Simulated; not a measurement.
**From a trial cell to the properties of LaF₃**

**What was measured.** A cell as deposited of hexagonal LaF3 (space group P6_3/mmc), temperature not stated, from the Crystallography Open Database (1952), has a, c = 4.148, 7.354 Å and 13.70 Å³/atom.

The computed numbers are results of PBE, scalar-relativistic (no spin polarisation) in a plane-wave PAW code at 420 eV, Γ-centred 8×8×4 mesh, 0.05 eV Gaussian smearing. The datasets are the program's generated set soft_2.

The start was a prototype's sites filled with these elements; the Crystallography Open Database holds the compound in this structure.

Starting cell, 1 % over the database's volume:

```
La F
1.0
     4.16178    0.00000    0.00000
    -2.08089    3.60421    0.00000
     0.00000    0.00000    7.37843
La F
2 6
Direct
  0.33333 0.66667 0.25000
  0.66667 0.33333 0.75000
  0.00000 0.00000 0.25000
  0.00000 0.00000 0.75000
  0.33333 0.66667 0.57000
  0.66667 0.33333 0.07000
  0.66667 0.33333 0.43000
  0.33333 0.66667 0.93000
```

The steps in volume:

| run | level | k-mesh | kind | V (Å³/atom) | P (GPa) | E − E(final) (meV/atom) | gap on the mesh (eV) |
| --- | --- | --- | --- | --- | --- | --- | --- |
| 1 | PBE | 8×8×4 | cell and atoms relaxed | 14.09 | 0.0 | 0.0 | 5.81 |

The final structure (symmetry read at 0.01 Å). Symmetry: P6_3/mmc, No. 194, hexagonal system. Conventional cell: a = 4.198 Å, b = 4.198 Å, c = 7.385 Å, α = 90.00°, β = 90.00°, γ = 120.00°. La (site symmetry -6m2) is surrounded by 11 F at 2.42 to 2.73 Å. F (site symmetry -6m2) has 3 La at 2.42 Å and 6 F at 2.73 Å as nearest neighbours. Around F (site symmetry 3m) lie 4 La at 2.43 to 2.73 Å and 7 F at 2.53 to 2.73 Å. (Shells end 15 % past the nearest neighbour.)

```
atom  site  symmetry       x       y       z
  La    2c      -6m2  0.3333  0.6667  0.2500
   F    2b      -6m2  0.0000  0.0000  0.2500
   F    4f       3m.  0.3333  0.6667  0.5785
```

At the final geometry the gap, band path included, is 5.81 eV. The equation of state gives B0 = 107 GPa and B0′ = 5.0. The elastic tensor is positive definite (smallest eigenvalue 7.3 GPa). Against the elements' standard states, run alike and uncorrected, the formation energy is -4.12 eV/atom. 

**What lies behind the numbers.**

Formal charges La³⁺, F⁻ balance and leave closed shells on every ion, so a band insulator is expected, and the gap is 5.81 eV.

Within 0.6 eV of the edges the projected states are 97 % F 2p at the top of the valence band and 98 % La 4f at the bottom of the conduction band. The gap runs from the anion's p states to empty La levels; semilocal functionals put empty 4f levels too low, so in the real crystal the edge is more likely La 5d.

**Comparison.** The computed cell (4.198, 7.385 Å, 14.09 Å³/atom) differs from the database's by +2.8 % in volume, about +0.9 % in length. PBE usually overestimates volumes by a few per cent. The static lattice also lacks zero-point motion and thermal expansion, roughly 0.8 to 2.1 % in volume at 300 K (room temperature assumed) by Grüneisen's rule, γ·3k_BT/(B0·V0) with γ of 1 to 2.5, so its own overestimate is larger than the figure.

Semilocal functionals underestimate band gaps, commonly by a third or more. Scalar-relativistic only: spin–orbit splittings of the heavy atoms' levels are missing.

Wall-clock times with 8 atoms in the input, where recorded: PBE fixed-volume relaxation (7 runs), 2.6 to 3.2 s each; PBE cell relaxation, 7.4 s; PBE single point, 9.8 s; PBE elastic-constant run, 35 s. They ran on 4 threads of AMD EPYC 9B45 (Zen 5). Launch command: `dft run input.yaml --threads 4 --pin off --max-ram 8192MiB --backend cpu --events-out ev --progress --plain --runs-dir out`. This isn't a like-for-like benchmark. The hosts were shared with other jobs. The program was a development build.
